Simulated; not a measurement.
Theory: DFT, PBEsol, PAW with the program's default frozen-core files, scalar-relativistic.

Each compound is held at the geometry listed; prototypes and MP cells needn't be known phases (conventional cell, sites, settings):

BaTiO3: P4/mmm, a = 4.00 Å, b = 4.00 Å, c = 4.02 Å, α = 90.00°, β = 90.00°, γ = 90.00°; Ba 1a (0.000 0.000 0.000), Ti 1d (0.500 0.500 0.500), O 1c (0.500 0.500 0.000), O 2e (0.500 0.000 0.500); COD 2100860, reported; 7×7×7 k mesh, smearing 0.03 eV, no spin
YCuO2: R-3m, a = 3.53 Å, b = 3.53 Å, c = 17.02 Å, α = 90.00°, β = 90.00°, γ = 120.00°; Y 3b (0.667 0.333 0.833), Cu 3a (0.000 0.000 0.000), O 6c (0.333 0.667 0.773); MP-relaxed cell mp-6972; 10×10×10 k mesh, smearing 0.03 eV, no spin
LiGaO2: R-3m, a = 2.95 Å, b = 2.95 Å, c = 14.65 Å, α = 90.00°, β = 90.00°, γ = 120.00°; Li 3a (0.000 0.000 0.000), Ga 3b (0.667 0.333 0.833), O 6c (0.000 0.000 0.759); MP-relaxed cell mp-8002; 9×9×9 k mesh, smearing 0.01 eV, no spin
TiPbO3: P4mm, a = 3.90 Å, b = 3.90 Å, c = 4.15 Å, α = 90.00°, β = 90.00°, γ = 90.00°; Ti 1b (0.500 0.500 0.538), Pb 1a (0.000 0.000 0.000), O 1b (0.500 0.500 0.113), O 2c (0.500 0.000 0.615); COD 2107521, measured; 9×9×8 k mesh, smearing 0.03 eV, no spin
NaAlO2: R-3m, a = 2.90 Å, b = 2.90 Å, c = 16.09 Å, α = 90.00°, β = 90.00°, γ = 120.00°; Na 3a (0.000 0.000 0.000), Al 3b (0.667 0.333 0.833), O 6c (0.000 0.000 0.770); MP-relaxed cell mp-7748; 12×12×12 k mesh, smearing 0.01 eV, no spin
BaTiO3: P4mm, a = 4.00 Å, b = 4.00 Å, c = 4.02 Å, α = 90.00°, β = 90.00°, γ = 90.00°; Ba 1a (0.000 0.000 0.000), Ti 1b (0.500 0.500 0.482), O 1b (0.500 0.500 0.016), O 2c (0.500 0.000 0.515); COD 2100858, reported; 7×7×7 k mesh, smearing 0.08 eV, no spin

Semilocal functionals give too small gaps and can close them; gaps under 0.4 eV may also close off the mesh.

Spin–orbit coupling is left out, though it moves levels of the heavy atoms by tenths of an eV or more.

The table gives the Bader charge on O.

| compound | charge | gap |
| --- | --- | --- |
| BaTiO3 (P4/mmm, site c) | -1.24 e | 1.75 eV |
| YCuO2 (R-3m) | -1.33 e | 2.61 eV |
| LiGaO2 (R-3m) | -1.36 e | 3.66 eV |
| TiPbO3 (P4mm, site b) | ? | 1.72 eV |
| NaAlO2 (R-3m) | ? | 4.64 eV |
| BaTiO3 (P4mm, site c) | -1.25 e | 1.79 eV |
| BaTiO3 (P4/mmm, site e) | -1.24 e | 1.75 eV |

Task: Give the missing entry: row "NaAlO2 (R-3m)", column "charge".

Result: -1.68 e.

Task: Give the missing entry: row "TiPbO3 (P4mm, site b)", column "charge".

Result: -1.14 e.

Run times: 6 timed runs behind this (inputs of 4 to 5 atoms) needed 13 to 40 s of wall time each (median 31 s), on 1 to 2 threads of Arm Neoverse V2 or Intel Xeon 6975P-C (Granite Rapids), where recorded. Some hosts were shared, so the times are rough. The program was a development build.
